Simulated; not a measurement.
A surface is cut from this relaxed crystal of GaP:

```
Ga P
1.0
     3.83278    0.00000    0.00000
    -1.91639    3.31928    0.00000
     0.00000    0.00000    6.31850
Ga P
2 2
Cartesian
  1.9164 1.1064 3.1596
  0.0000 2.2129 0.0004
  1.9164 1.1064 5.5220
  0.0000 2.2129 2.3627
```

Miller indices refer to the conventional cell of P6_3mc (No. 186), a = 3.833 Å, b = 3.833 Å, c = 6.319 Å, α = 90.00°, β = 90.00°, γ = 120.00°. The bulk's gap is 1.29 eV.

The (001) slab of 8 planes, 10.3 Å thick with 15 Å of vacuum as cut; outer planes Ga (top) and P (bottom).

These are results of DFT PBEsol, scalar-relativistic, plane waves, PAW, not measurements. Cutoff 420 eV; k points 9×9×1 on the computed 8-atom cell (Γ-centred); Gaussian smearing, width 0.05 eV; no spin polarisation. The cell repeats along c with a dipole correction in the vacuum.

This cut of an insulator is polar or leaves open shells, so the slab is metallic here; real surfaces compensate by reconstruction or adsorbates.

With the atoms at the bulk's places:

- Surface energy (mean of both faces): 1.62 J/m²
- Gap of the slab on the mesh: none (metal or semimetal)
- Work function: 3.70 eV (top), 6.19 eV (bottom)
- Dipole of the slab along +c, per cell: 0.18 e·Å

(1) What changes when all atoms relax within this surface cell and its symmetry?

## Answers

(1) The energy falls by 0.046 J/m² a face, and the largest move is 0.08 Å.

```
Surface energy (mean of both faces)   : 1.58 J/m²
Gap of the slab on the mesh           : none (metal or semimetal)
Work function                         : 3.54 eV (top), 6.28 eV (bottom)
Dipole of the slab along +c, per cell : 0.19 e·Å
```

```csv
plane (bottom to top),atoms,"spacing to next, bulk (Å)",relaxed (Å),change (%)
1,P,0.797,0.773,-3.0
2,Ga,2.362,2.445,+3.5
3,P,0.797,0.745,-6.5
4,Ga,2.362,2.420,+2.4
5,P,0.797,0.741,-7.0
6,Ga,2.362,2.462,+4.2
7,P,0.797,0.667,-16.3
8,Ga,,,
```

The reference crystal is the wurtzite form of GaP, which isn't its usual structure.

Wall times, where recorded: PBEsol cell relaxation (4 atoms), 18 s on one thread of AMD EPYC 9R45 (Zen 5); PBEsol single point (2 runs, 4 to 8 atoms), 58 to 69 s each on one thread of Intel Xeon at 2.5 GHz (Skylake/Cascade Lake); PBEsol relaxation (8 atoms), 4.8 min on one thread of Intel Xeon at 2.5 GHz (Skylake/Cascade Lake). Launch command of the longest: `dft run input.yaml --threads 1 --pin off --max-ram 2560MiB --backend cpu --events-out ev --progress --plain --runs-dir out`. This isn't a like-for-like benchmark. The hosts were shared with other jobs. The program was a development build.
